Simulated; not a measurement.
The system is K.

```xyz
5
Lattice="4.4598 -6.5032 0.0000 4.4598 6.5032 0.0000 0.0000 0.0000 8.6591" Properties=species:S:1:pos:R:3 pbc="T T T"
K     2.2299    3.2516    2.1882
K     2.2299   -3.2516    2.1882
K     2.2299   -3.2516    6.4709
K     2.2299    3.2516    6.4709
K     0.0000    0.0000    0.0000
```

This isn't the form of K at room conditions, which is bcc.

- Program: an electronic-structure code
- Task: single point
- Functional: PBE
- Potentials or basis: built-in PAW
- Cutoff: 420 eV (not typed: the program's choice for these potentials)
- k mesh: 4 × 4 × 3
- Occupations: fermi-dirac, width 0.05 eV
- Spin: no spin polarisation

On this cell: pressure 0.0 GPa; largest force 0.034 eV/Å; band gap on the k mesh none (metal or under the smearing width).

The same run follows on a disturbed copy (atoms moved at random, drawn with an rms of 0.05 Å):

```
CELL_PARAMETERS angstrom
4.45977 -6.50323 0.00000
4.45977 6.50323 0.00000
0.00000 0.00000 8.65912
ATOMIC_POSITIONS crystal
K 0.00358 0.49387 0.24891
K 0.50019 0.99985 0.25581
K 0.50857 0.99984 0.74216
K 0.00323 0.50506 0.74394
K 0.99684 0.99657 0.99429
```

Question: What does the disturbed cell give?

Answer: The energy (extrapolated to zero smearing) moves by -0.0 meV/atom; pressure 0.0 GPa; largest force 0.040 eV/Å; band gap on the k mesh none (metal or under the smearing width).

Forces in eV/Å, atoms in the order of the input:
```
K    0.008  0.003  0.035
K   -0.008  0.008 -0.002
K   -0.009  0.014 -0.001
K   -0.004 -0.006 -0.039
K    0.013 -0.018  0.008
```

Stress tensor (GPa, compression positive):
```
-0.04  0.01  0.02
 0.01 -0.12  0.00
 0.02  0.00  0.12
```

Of two timed runs behind this (PBE single point; inputs of 5 atoms), the shorter needed 12 s of wall time and the longer 26 s, on 2 threads of Intel Xeon at 2.5 GHz (Skylake/Cascade Lake). Launch command: `dft run input.yaml --threads 2 --pin off --max-ram 5120MiB --backend cpu --events-out ev --progress --plain --runs-dir out`. The hosts were shared, so the times are rough. The program was a development build.
